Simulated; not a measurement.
The system is N.

```
CELL_PARAMETERS angstrom
5.81510 0.00000 0.00000
0.00000 5.81510 0.00000
0.00000 0.00000 5.81510
ATOMIC_POSITIONS crystal
N 0.04586 0.45414 0.54586
N 0.45414 0.54586 0.04586
N 0.54586 0.04586 0.45414
N 0.95414 0.95414 0.95414
N 0.93610 0.56390 0.43610
N 0.56390 0.43610 0.93610
N 0.43610 0.93610 0.56390
N 0.06390 0.06390 0.06390
```

A run of the program on this cell left the log below. Logs are shortened: lines on timing, memory, paths and dates and some standing lists are left out, and cuts for length are marked.

```text
Warning: RAYON_NUM_THREADS=4 ignored (pool sized by the plan → 4); use --threads N
Engine: dft, x86_64-unknown-linux-gnu
Pseudopotentials: kind: paw
Pseudopotential: N, paw, valence charge 5, recommended cutoff 420 eV (normal), N.paw
Functional definition: PBE
  parameter kappa = 0.804
  parameter beta = 0.06672455060314922
  exchange = pbe_x(kappa = kappa, mu = beta*pi^2/3)
  correlation = pbe_c(beta = beta)
Crystal: 8 atoms, lattice volume = 196.640 Å³
Basis set: ecut = 420 eV, 3887 PW (Γ), exchange–correlation on 80×80×80 points (8 copies of the dense FFT grid, shifted against one another)
Bands: 28, of which v1, the nominal top of the filled ones, is band 20 counted from 1 (19 counted from 0)
Symmetry: 12 space group operations
Space group: P213 (ITA 198), of the structure as read, at distance tolerance 5.8e-5 Å
k-points: 11 of 125 (time reversal used)
Non-local potential: N, projectors of the file, l = 0: 2, l = 1: 2, l = 2: 1
PAW form: soft (Blöchl's): semilocal exchange-correlation on the pseudo side does not see the compensation charge
PAW one-centre angular grid: N, 110 points (default); XC on 64 Gauss nodes
Initial density: superposition of atomic densities (neutral atoms: chi_scale 0, normalization atom), corrected by the library's trained network
Initial wavefunctions: pseudopotential atomic-orbital guess
Functional: x = pbe(κ = 0.804, μ = 0.2195149727645171), c = pbe(β = 0.06672455060314922)
SCF iter   1: F=—  HF=-3072.155323 eV  |F-HF|=—  |Δ(HF+E_count)|=         —  Δρ=4.12e-3  dr2=3.39e-2  ethr=1.77e-3  ⟨swp⟩=5.0  Hψ=1319  notcnv=0
preconditioner: auto → Resta (q_TF=auto, 2.092 Å⁻¹)  ε∞=2.7  [insulator: Δε(μ)=7.441 eV  Ē_g=12.941 eV  σ=0.050 eV  W_gap=1.00  n_scr=26 (ndim 8)  ℏωp=16.7 eV  f_vac=0.337  D(μ)=0.00/eV (n_scr^D=0)  ε∞_Penn≈2.7  vacuum switching on, ρ_ref=1.2e-2 e/Å³]
[... 164 lines left out ...]
  E_closure    = -0.000000  (closes the sum)
  Σ components = -3072.210350   (vs F -3072.210350, Δ=0.00e0)
--- Forces (eV/Å), atoms counted from 1 ---
  atom   1  N      0.00300924    -0.00300924     0.00300924
  atom   2  N     -0.00300924     0.00300924     0.00300924
  atom   3  N      0.00300924     0.00300924    -0.00300924
  atom   4  N     -0.00300924    -0.00300924    -0.00300924
  atom   5  N     -0.00299984     0.00299984    -0.00299984
  atom   6  N      0.00299984    -0.00299984    -0.00299984
  atom   7  N     -0.00299984    -0.00299984     0.00299984
  atom   8  N      0.00299984     0.00299984     0.00299984
  max |Σ_I F_I| component: 2.17e-18 eV/Å
--- Stress (GPa, compression-positive) ---
        0.033376      -0.000000      -0.000000
       -0.000000       0.033376      -0.000000
       -0.000000      -0.000000       0.033376
  P = ⅓ Tr σ = 0.0334 GPa (0.334 kbar)
--- Band table (eV; the first three rows and the last of 11) ---
  k-point 0: bands = ["-24.6703", "-24.6480", "-24.6480", "-24.6480", "-10.0584", "-10.0584", "-10.0584", "-9.9854", "-8.1760", "-8.1760", "-8.1760", "-8.0633", "-8.0633", "-7.9738", "-7.9738", "-7.9738", "-7.1702", "-6.6474", "-6.6474", "-6.6474", "1.0325", "1.0325", "1.0325", "1.6229", "1.6229", "1.6229", "1.8099", "1.8099"]
  k-point 1: bands = ["-24.6682", "-24.6501", "-24.6481", "-24.6480", "-10.0575", "-10.0573", "-10.0514", "-9.9923", "-8.1768", "-8.1679", "-8.1668", "-8.0766", "-8.0564", "-8.0084", "-7.9887", "-7.9839", "-7.0959", "-6.6821", "-6.6441", "-6.6438", "1.0793", "1.0838", "1.1144", "1.5968", "1.6020", "1.6402", "1.7528", "1.7914"]
  k-point 2: bands = ["-24.6627", "-24.6557", "-24.6480", "-24.6480", "-10.0560", "-10.0557", "-10.0330", "-10.0105", "-8.1716", "-8.1585", "-8.1441", "-8.1092", "-8.0455", "-8.0367", "-8.0239", "-8.0089", "-6.9372", "-6.7840", "-6.6385", "-6.6384", "1.1731", "1.1796", "1.3263", "1.5431", "1.5499", "1.5756", "1.6858", "1.7436"]
  k-point 10: bands = ["-24.6552", "-24.6530", "-24.6530", "-24.6530", "-10.0518", "-10.0518", "-10.0504", "-10.0448", "-8.1886", "-8.1704", "-8.1704", "-8.1689", "-7.9884", "-7.9884", "-7.9723", "-7.9723", "-6.7952", "-6.7522", "-6.7522", "-6.7495", "1.4047", "1.4576", "1.4576", "1.4661", "1.5603", "1.5603", "1.6038", "1.6039"]
--- Relaxed structure (9 steps of the walk, 9 accepted, 3 SCFs on fresh bases) ---
  F+E_penalty+E_count = -3072.21035016 eV   max|allowed force component| = 3.009e-3 eV/Å   (the final SCF, on the basis selected at the relaxed cell)
  cell:  # Å, volume = 227.8731 Å³
    - [6.1079813955459965, 1.2871631794988025e-32, 5.841987497974615e-33]
    - [1.2390149308891216e-32, 6.1079813955459965, 5.256183806556832e-34]
    - [5.328406179471352e-33, 5.256183806556832e-34, 6.1079813955459965]
  atoms:
    - { symbol: N, position: [0.05205909410252032, 0.44794090589747954, 0.5520590941025203] }
    - { symbol: N, position: [0.44794090589747954, 0.5520590941025203, 0.05205909410252032] }
    - { symbol: N, position: [0.5520590941025203, 0.05205909410252032, 0.44794090589747954] }
    - { symbol: N, position: [0.9479409058974797, 0.9479409058974797, 0.9479409058974797] }
    - { symbol: N, position: [0.9479078816668512, 0.5520921183331486, 0.44790788166685125] }
    - { symbol: N, position: [0.5520921183331486, 0.44790788166685125, 0.9479078816668512] }
    - { symbol: N, position: [0.44790788166685125, 0.9479078816668512, 0.5520921183331486] }
    - { symbol: N, position: [0.05209211833314879, 0.05209211833314879, 0.05209211833314879] }
```

Problem. What input gives this log?

Solution. Relaxation of cell and atoms with PBE, no spin polarisation. The files as run (others can give the same):

input.yaml
```yaml
crystal:
  lattice:
    - [5.81510172, 0.0, 0.0]
    - [0.0, 5.81510172, 0.0]
    - [0.0, 0.0, 5.81510172]
  atoms:
    - { symbol: "N", position: [0.04586114, 0.45413886, 0.54586114] }
    - { symbol: "N", position: [0.45413886, 0.54586114, 0.04586114] }
    - { symbol: "N", position: [0.54586114, 0.04586114, 0.45413886] }
    - { symbol: "N", position: [0.95413886, 0.95413886, 0.95413886] }
    - { symbol: "N", position: [0.93609856, 0.56390144, 0.43609856] }
    - { symbol: "N", position: [0.56390144, 0.43609856, 0.93609856] }
    - { symbol: "N", position: [0.43609856, 0.93609856, 0.56390144] }
    - { symbol: "N", position: [0.06390144, 0.06390144, 0.06390144] }
hamiltonian:
  xc: pbe
  pseudopotentials: { kind: paw }
kpoints:
  mp_grid: { grid: [5, 5, 5] }
scf:
  occupations: { method: fermi_dirac, width: 0.05 }
output:
  forces: true
  stress: true
  eigenvalues: true
relax:
  f_tol: 0.01
  max_steps: 40
  cell: { stress_tol: 0.05 }
```

Potentials or basis: built-in PAW.
Launch:
```sh
$ dft run input.yaml --threads 4 --pin off --max-ram 11264MiB --backend cpu --events-out ev --progress --plain --runs-dir out
```

Caveat: the volume moved by over 15 %; odd divisions of the mesh miss points on the zone boundary, where band edges often lie, so the gap on the mesh can be too wide; the plane-wave basis is chosen anew once the cell has moved, so the energies of steps on either side of that aren't comparable; the pressure holds a Pulay correction of +0.3 GPa for the finite cutoff.

Time and hardware: the PBE cell relaxation behind this (8 atoms in its input) took 32 s of wall time on 4 threads of Intel Xeon at 2.5 GHz (Skylake/Cascade Lake), with a peak memory of 0.53 GiB. The host was shared, so the time is rough. The program was a development build.
